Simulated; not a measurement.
Crystal: KI.

```
I K
1.0
     0.00000    3.53277    3.53277
     3.53277    0.00000    3.53277
     3.53277    3.53277    0.00000
I K
1 1
Direct
  0.50000 0.50000 0.50000
  0.00000 0.00000 0.00000
```

- Program: an electronic-structure code
- Task: relaxation of cell and atoms
- Functional: RPBE
- Potentials or basis: built-in PAW
- Cutoff: 420 eV (not typed: the program's choice for these potentials)
- k mesh: 7 × 7 × 7
- Occupations: fermi-dirac, width 0.05 eV
- Spin: no spin polarisation

At the start: volume 44.09 Å³/atom.

Q: Where does the relaxation end?

A: It ends after 5 steps and the volume is 51.06 Å³/atom (+15.8 %); space group Fm-3m (No. 225, to 0.05 Å).

Step by step:
```tsv
step	energy change (eV)	largest force (eV/Å)	volume (Å³)
1	0.0000	0.0000	88.18
2	-0.0423	0.0000	93.30
3	-0.0660	0.0000	100.39
4	-0.0670	0.0000	102.12
5	-0.0674	0.0000	102.12
```

Final structure:
```yaml
crystal:
  lattice:
    - [0.00000, 3.70992, 3.70992]
    - [3.70992, 0.00000, 3.70992]
    - [3.70992, 3.70992, 0.00000]
  atoms:
    - { symbol: I, position: [0.50000, 0.50000, 0.50000] }
    - { symbol: K, position: [0.00000, 0.00000, 0.00000] }
```

Caveat: the volume moved by over 15 %; the plane-wave basis is chosen anew once the cell has moved, so the energies of steps on either side of that aren't comparable; the PAW data sets come from PBE, with cores solved anew for the run's functional, which leaves a small shift of forces and pressure.

The RPBE cell relaxation behind this (2 atoms in its input) took 6.2 s of wall time on 2 threads of Arm Neoverse V1, with a peak memory of 0.37 GiB. Command: `dft run input.yaml --threads 2 --pin off --max-ram 5632MiB --backend cpu --events-out ev --progress --plain --runs-dir out`. The host was shared, and the program was a development build.
